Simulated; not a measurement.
Fe2As: relax at fixed volume, RPBE, ferromagnetic start (computed with an electronic-structure code, plane waves, PAW)

Run with:

```bash
dft run input.yaml --threads 4 --pin off --max-ram 8192MiB --backend cpu --events-out ev --progress --plain --runs-dir out
```

Input file:

```yaml
crystal:
  lattice:
    - [3.7088211609, 0.0, 0.0]
    - [0.0, 3.7088211609, 0.0]
    - [0.0, 0.0, 5.8249535146]
  atoms:
    - { symbol: Fe, position: [0.0, 0.0, 0.0], spin: 0.94 }
    - { symbol: Fe, position: [0.5, 0.5, 0.0], spin: 0.94 }
    - { symbol: Fe, position: [0.0, 0.5, 0.31558128], spin: 2.82 }
    - { symbol: Fe, position: [0.5, 0.0, 0.68441872], spin: 2.82 }
    - { symbol: As, position: [0.0, 0.5, 0.7361211305] }
    - { symbol: As, position: [0.5, 0.0, 0.2638788695] }
basis:
  ecutwfc: 420
  ecutrho_ratio: 4
kpoints:
  mp_grid: { grid: [6, 6, 4] }
hamiltonian:
  xc: rpbe
scf:
  occupations: { method: gaussian, width: 0.05 }
output:
  forces: true
  stress: true
  eigenvalues: true
  populations: true
magnetization:
  spin_polarized: true
relax:
  f_tol: 0.01
  max_steps: 40
  cell: { stress_tol: 0.1, fix: [volume] }
```

Question: What does this run give?

Answer: gap on the mesh zero (metallic on this mesh); pressure 0.3 GPa; largest spin moment of an atom 2.62 μB, counted in the atom's sphere (Löwdin populations divide the density otherwise); final cell a = 3.718 Å, b = 3.718 Å, c = 5.796 Å, α = 90.00°, β = 90.00°, γ = 90.00°.

Output (shortened):

```
Engine: dft, aarch64-unknown-linux-gnu
Crystal: 6 atoms, lattice volume = 80.124 Å³
Basis set: ecut = 420 eV, 1555 PW (Γ), exchange–correlation on 50×50×80 points (8 copies of the dense FFT grid, shifted against one another)
Symmetry: 16 space group operations
Space group: P4/nmm (ITA 129), of the structure as read, at distance tolerance 4.3e-5 Å
Magnetic group: BNS 129.411 (UNI 1071), of the structure as read, at distance tolerance 4.3e-5 Å
k-points: 30 of 144
Starting moments: Σ|m| = 7.52 μB on 4 of 6 sites
Initial wavefunctions: pseudopotential atomic-orbital guess
Functional: x = rpbe, c = pbe(β = 0.06672455060314922)
[…]
        0.305435       0.000000       0.000000
        0.000000       0.305435       0.000000
        0.000000       0.000000       0.293160
  P = ⅓ Tr σ = 0.3013 GPa (3.013 kbar)
--- Relaxed structure (4 steps of the walk, 4 accepted, 1 SCFs on fresh bases) ---
  F+E_penalty+E_count = -27665.26680680 eV   max|allowed force component| = 3.871e-4 eV/Å   (the final SCF, on the basis selected at the relaxed cell)
  cell:  # Å, volume = 80.1243 Å³
    - [3.717995850830693, -1.2426521010730287e-34, 0.0]
    - [-1.2426521010730287e-34, 3.717995850830693, 0.0]
    - [0.0, 0.0, 5.796241161811409]
  atoms:
    - { symbol: Fe, position: [-6.3864527680060175e-37, 1.6771701851463277e-37, -2.481741516089342e-20] }
    - { symbol: Fe, position: [0.5, 0.5, -2.4817415160893587e-20] }
    - { symbol: Fe, position: [-4.754183201989621e-39, 0.5, 0.31378640395996116] }
    - { symbol: Fe, position: [0.5, 6.312498807086472e-38, 0.686213596040039] }
    - { symbol: As, position: [3.1536081906530976e-37, 0.5, 0.7378495747412093] }
    - { symbol: As, position: [0.5, 6.154026033686729e-38, 0.26215042525879073] }
--- Löwdin populations: 6 sites ---
  site symbol       q [e]    m [muB]
     0     Fe     15.7354     0.8174
     1     Fe     15.7354     0.8174
     2     Fe     15.4514     2.6760
     3     Fe     15.4514     2.6760
     4     As     15.4001    -0.0844
     5     As     15.4001    -0.0844
  spilling = 0.008790 (of n_electrons = 94.000000)
```

Time: 36 s on 4 threads of Arm Neoverse V2, with other jobs on the host, peak memory 0.62 GiB.

Caveats: only parallel moments were run, and the real order may differ; the cell typed comes from this study's own search for zero pressure.
